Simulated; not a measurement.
# ZrOs: enthalpy under pressure, worked through

The calculation used an electronic-structure code, DFT PBE, scalar-relativistic, plane waves, PAW. Settings: 420 eV cutoff, 14×14×14 k-mesh, Gaussian smearing of 0.10 eV, no spin polarisation.

Starting point, cell and atoms relaxed:

```yaml
crystal:
  lattice:
    - [3.28223, 0.00000, 0.00000]
    - [0.00000, 3.28223, 0.00000]
    - [0.00000, 0.00000, 3.28223]
  atoms:
    - { symbol: Zr, position: [0.50000, 0.50000, 0.50000] }
    - { symbol: Os, position: [0.00000, 0.00000, 0.00000] }
```

Cell and atoms were relaxed at each target pressure within the start's symmetry (Pm-3m), at zero temperature; other phases can be more stable under pressure. H = E + PV with P the target; E is the free energy at the smearing used, whose derivative the pressure is, per atom and counted from zero pressure.

Spin–orbit coupling is left out, which can shift energies with elements as heavy as these.

```
P (GPa) V (Å³/atom) E − E0 (meV) H − H0 (meV)
      0       17.680           0.0           0.0
      3       17.436           2.2         328.7
      8       17.066          14.8         867.0
     15       16.607          47.6        1602.3
     30       15.785         161.5        3117.1
     60       14.571         495.3        5952.0
```

Problem. Thermodynamics gives dH/dP = V along a relaxed path. Integrate V over P by the trapezoid rule and compare with the computed enthalpies.

Solution. With 1 eV/Å³ = 160.22 GPa, each step adds the mean volume times ΔP / 160.22:
| P (GPa) | ∫V dP (meV) | H − H0 (meV) | difference (meV) |
| --- | --- | --- | --- |
| 3 | 328.8 | 328.7 | 0.0 |
| 8 | 867.1 | 867.0 | 0.2 |
| 15 | 1602.7 | 1602.3 | 0.4 |
| 30 | 3119.0 | 3117.1 | 1.9 |
| 60 | 5960.9 | 5952.0 | 9.0 |

V(P) curves upward, so the trapezoid rule runs high; integrating a smooth curve through the same points puts that excess at about 9.0 meV at 60 GPa, against the 9.0 meV found.

Problem. At 60 GPa, how much of the enthalpy change is stored energy and how much is the PV term?

Solution. E rises by 495 meV/atom and PV is 60 × 14.571 / 160.22 = 5457 meV/atom, so PV makes 92 % of ΔH. So between rival structures at high pressure a small difference in volume can outweigh the difference in energy: 1 % of this volume is worth 54.6 meV/atom at this pressure.

Problem. What bulk modulus do the lowest pressures give?

Solution. From the pressures that the runs reached, -2.99 GPa (17.941 Å³) and 2.99 GPa (17.436 Å³), B = −ΔP/Δln V = 5.98 / 0.0286 = 210 GPa, a mean over that range.

Cost: 7 of the runs behind this (inputs of 2 atoms) took 4.1 to 21 s of wall time each (median 9.8 s), on one thread of Arm Neoverse V1 (where recorded). For example: PBE cell relaxation, 21 s. Launch command of the longest: `dft run input.yaml --threads 1 --pin off --max-ram 2560MiB --backend cpu --events-out ev --progress --plain --runs-dir out`. Some hosts were shared with other jobs. The program was a development build.
